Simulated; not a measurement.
Calculated with an electronic-structure code: Sr$_{2}$YReO$_{6}$, settings compared

The command:

```bash
dft run input.yaml --threads 1 --pin off --max-ram 2560MiB --backend cpu --events-out ev --progress --plain --runs-dir out
```

The input file (plane waves):

```yaml
crystal:
  lattice:
    - [0.0, 4.157735, 4.157735]
    - [4.157735, 0.0, 4.157735]
    - [4.157735, 4.157735, 0.0]
  atoms:
    - { symbol: Re, position: [0.0, 0.0, 0.0] }
    - { symbol: O, position: [0.75, 0.25, 0.25] }
    - { symbol: O, position: [0.25, 0.75, 0.25] }
    - { symbol: O, position: [0.25, 0.75, 0.75] }
    - { symbol: O, position: [0.75, 0.25, 0.75] }
    - { symbol: O, position: [0.25, 0.25, 0.75] }
    - { symbol: O, position: [0.75, 0.75, 0.25] }
    - { symbol: "Y", position: [0.5, 0.5, 0.5] }
    - { symbol: Sr, position: [0.25, 0.25, 0.25] }
    - { symbol: Sr, position: [0.75, 0.75, 0.75] }
  symmetry: { tolerance: 0.0003 }
kpoints:
  mp_grid: { grid: [4, 4, 4], shift: [0, 0, 0] }
magnetization:
  spin_polarized: false
scf:
  occupations: { method: cold, width: 0.0335 }
hamiltonian:
  pseudopotentials: { kind: paw }
  xc: r2scan
basis:
  ecutwfc: 500
output:
  forces: true
  stress: true
  eigenvalues: true
  write_density: true
  write_potential: true
  elf: true
  volumetric_format: npy
```

Origin of the cell: a database entry, scaled a little.

Output of this run (shortened):

```
Pseudopotentials: kind: paw
Pseudopotential: Re, paw, valence charge 15, recommended cutoff 500 eV (meta_gga), Re.paw
Pseudopotential: O, paw, valence charge 6, recommended cutoff 500 eV (meta_gga), O.paw
Pseudopotential: Y, paw, valence charge 11, recommended cutoff 500 eV (meta_gga), Y.paw
Pseudopotential: Sr, paw, valence charge 10, recommended cutoff 500 eV (meta_gga), Sr.paw
Functional definition: r2SCAN
  exchange = r2scan_x(k0 = k0, k1 = k1, a1 = a1)
  correlation = r2scan_c
Crystal: 10 atoms, lattice volume = 143.748 Å³
Basis set: ecut = 500 eV, 3695 PW (Γ), exchange–correlation on 180×180×180 points (64 copies of the dense FFT grid, shifted against one another)
Bands: 51, of which v1, the nominal top of the filled ones, is band 41 counted from 1 (40 counted from 0)
[… 15 lines left out …]
Initial density: superposition of atomic densities (neutral atoms: chi_scale 0, normalization atom), corrected by the library's trained network
Functional: x = r2scan, c = r2scan; τ floored in thin density (d = 2e-4 eV/Å³)
SCF iter   1: F=—  HF=-25272.768605 eV  Δρ=7.81e-3  dr2=1.01e-1  dr2_τ=4.35e-1  defer=4
SCF iter   2: F=—  HF=-25273.037102 eV  S|Δr|=    0.00e0  Δρ=4.74e-3  dr2=1.92e-2  dr2_τ=6.23e-3  defer=29
SCF iter   3: F=—  HF=-25273.036203 eV  S|Δr|=    0.00e0  Δρ=2.40e-3  dr2=6.87e-3  dr2_τ=6.13e-4  defer=29
SCF iter   4: F=—  HF=-25273.035314 eV  S|Δr|=    0.00e0  Δρ=6.15e-4  dr2=4.42e-4  dr2_τ=5.40e-5  defer=29
SCF iter   5: F=—  HF=-25273.035382 eV  S|Δr|=    0.00e0  Δρ=1.87e-4  dr2=7.27e-5  dr2_τ=5.53e-6  defer=29
SCF iter   6: F=—  HF=-25273.035540 eV  S|Δr|=    0.00e0  Δρ=4.31e-5  dr2=2.98e-6  dr2_τ=3.84e-7  defer=29
SCF iter   7: F=—  HF=-25273.035540 eV  S|Δr|=    0.00e0  Δρ=2.36e-5  dr2=9.21e-7  dr2_τ=4.49e-8  defer=29
SCF iter   8: F=—  HF=-25273.035540 eV  S|Δr|=    0.00e0  Δρ=9.53e-6  dr2=1.41e-7  dr2_τ=6.11e-9  defer=29
SCF iter   9: F=-25273.035540 eV  HF=-25273.035540 eV  S|Δr|=    0.00e0  Δρ=1.32e-6  dr2=4.11e-9  dr2_τ=1.20e-10
SCF 1 converged in 9 iterations: F = -25273.035540 eV  dr2 = 4.11e-9
SCF converged after 9 iterations
Stability not checked: this state was not tested for a lower state beside it, because cold or Methfessel-Paxton smearing, or corrected tetrahedra, fill the levels in a way that the test cannot read (fill_not_monotonic; […]
Free energy (F): -25273.035540 eV
Harris-Foulkes:  -25273.035540 eV  (|F-HF|=2.20e-9)
Internal energy: -25273.033066 eV  (E = F + TS)
E sigma→0 (E₀):  -25273.034715 eV
Entropy (-TS):   -0.002475 eV (-0.247 meV/atom)
Fermi energy:    10.813869 eV
--- Per-component energies (eV) ---
  E_band       = -520.832701
  E_kinetic    = 2389.189707
  E_local      = -5131.297323  (includes V_loc(G=0)·N_el)
  E_nonlocal   = 785.467102
  E_hartree    = 1696.472617
  E_xc         = -1323.728325
  E_vxc        = -1554.256220  (∫ρ·V_xc dr)
  E_paw        = -17919.553917  (= ΣΔE_a)
  E_vpaw       = -492.849315  (= ΣTr[D̂ρ^β])
  E_aug_tail   = 0.005725  (compensation charges beyond the density's cutoff)
  E_vtau       = 89.963073  (kinetic-family band-sum trace: ∫τ·v_τ [+ j·A + Jᵃ·Aᵃ] dr)
  E_ewald      = -5768.480109
  E_core_change = -1.108543  (= ΣΔE_core)
  E_smearing   = -0.002475  (= −TS)
  Σ components = -25273.035540   (vs F -25273.035540, Δ=0.00e0)
[… 6 lines left out …]
  atom   6  O     -0.000000     0.000000    -4.786599
  atom   7  O      0.000000     0.000000     4.786599
  atom   8  Y      0.000000     0.000000     0.000000
  atom   9  Sr     0.000000    -0.000000    -0.000000
  atom  10  Sr    -0.000000    -0.000000     0.000000
  max |Σ_I F_I| component: 1.77e-15 eV/Å
--- Stress (GPa, compression-positive) ---
       -4.797616       0.000000       0.000000
        0.000000      -4.797616      -0.000000
        0.000000       0.000000      -4.797616
  P = ⅓ Tr σ = -4.7976 GPa (-47.976 kbar)
```

The same input was run again with these changes:

1. `hamiltonian.hubbard` default → { sites: [{ species: Re, l: d, u_eff: 5.0 }], double_counting: amf }; `scf.mixing.preconditioner` default → kerker
2. `scf.occupations.method` cold → tetrahedron_uncorrected; `scf.occupations.width` 0.0335 → default
3. `scf.eigensolver.kind` default → davidson; `kpoints.mp_grid.shift` [0, 0, 0] → [0.5, 0.5, 0.5]
4. `hamiltonian.hubbard` default → { sites: [{ species: Re, l: d, u_eff: 20.0 }] }; `scf.max_iter` default → 60

```csv
run,end,SCF iterations,P (GPa),max force component (eV/Å),gap on mesh (eV),moment (μB),ΔE(σ→0) (meV/atom)
base,converged,9,-4.80,4.787,none,–,0
1,converged,10,-4.42,4.757,none,–,–
2,converged,8,-4.56,4.781,none,–,8.75
3,converged,8,-4.77,4.800,none,–,2.74
4,converged,14,8.43,2.203,none,–,–
```

Energies are compared only where functional, datasets, charge and starting cell are the same.

Not properties of the system: run 4 (an enormous U).

Caveats of the base run: no moments, though an odd count or open d shells may carry them; no spin-orbit coupling, though heavy elements are present; the database entry stands far from equilibrium and may be faulty; the k mesh is coarse if the cell is a metal.

Run 3: the k mesh keeps only part of the crystal's symmetry.

The base run took 13 s on 1 thread of Arm Neoverse V1 (shared host), peak memory 0.82 GiB, from the program's own first density.
